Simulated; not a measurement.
Crystal: In2Se3.

```
CELL_PARAMETERS angstrom
3.97541 0.00000 0.00000
1.98610 3.44403 0.00000
0.01644 0.02833 9.86408
ATOMIC_POSITIONS crystal
In 0.66685 0.66583 0.18963
In 0.33315 0.33417 0.81037
Se 0.66656 0.66882 0.67635
Se 0.33344 0.33118 0.32365
Se 0.00000 0.00000 0.00000
```

The cell comes from a database or a generator and needn't be the stable form of this composition.

Base run:

- Program: an electronic-structure code
- Functional: r2SCAN
- Potentials or basis: all-electron LAPW, scalar-relativistic
- Cutoff: 248 eV (chosen from the basis error)
- Basis error allowed: 0.002 eV/atom
- k mesh: 8 × 8 × 3
- Occupations: fermi-dirac, width 0.05 eV
- Spin: no spin polarisation

Its results: pressure 0.0 GPa; largest force 0.019 eV/Å.

Task: The run is repeated on the same cell with these changes: functional from r2SCAN to LDA. What comes out?

Result: Pressure -2.7 GPa; largest force 0.136 eV/Å.

Wall times with 5 atoms in the input: LDA band structure, 91 s; r2SCAN band structure, 1.8 min. They ran on 4 threads of Intel Xeon at 2.5 GHz (Skylake/Cascade Lake). This isn't a like-for-like benchmark. The hosts were shared with other jobs. The program was a development build.
